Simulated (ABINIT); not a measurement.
**TaP in ABINIT: the effect of exchange share**

TaP:

```
Ta P
1.0
    -1.66250    1.66250    5.70070
     1.66250   -1.66250    5.70070
     1.66250    1.66250   -5.70070
Ta P
2 2
Direct
  0.74958 0.74958 0.00000
  0.49958 0.99958 0.50000
  0.16642 0.16642 0.00000
  0.91642 0.41642 0.50000
```

The cell is a database's computed one.

Alike in all runs:

| Quantity | Value |
| --- | --- |
| Program | ABINIT 10.8.3 (patched build) |
| Task | single point |
| Functional | HSE06 |
| Potentials or basis | SPMS NC PBE v1.0 |
| Cutoff | 381 eV |
| k mesh | 3 × 3 × 3 |
| Occupations | fermi-dirac, width 0.05 eV |
| Spin | no spin polarisation |
| Share of exact exchange | 0.15 |
| Most SCF steps | 60 |

| exchange share | gap on the mesh (eV) | largest force (eV/Å) |
| --- | --- | --- |
| 0.25 | 0.61 | 0.06 |
| 0.05 | ? | ? |
| 0.15 | 0.56 | 0.06 |

Task: What does the run with exchange share 0.05 give?

Result: gap on the mesh 0.51 eV; largest force 0.07 eV/Å.

Caveats: all runs use coarse meshes; exact exchange is summed on a coarse mesh, which widens gaps by tenths of an eV; Libxc's HSE differs a little from that of other programs; the potentials were made for another functional, which shifts forces and pressure; spin-orbit coupling is left out, which moves the levels of the heavy elements; an odd mesh through Γ misses points on the zone boundary, where band edges often lie.

Run time: one of the runs behind this, the HSE06 single point (4 atoms in its input), took 16 min on 4 MPI ranks of Arm Neoverse N1. Command: `mpirun --bind-to none -np 4 abinit run.abi > log 2>&1`. The host was shared with other jobs, which can slow a run.
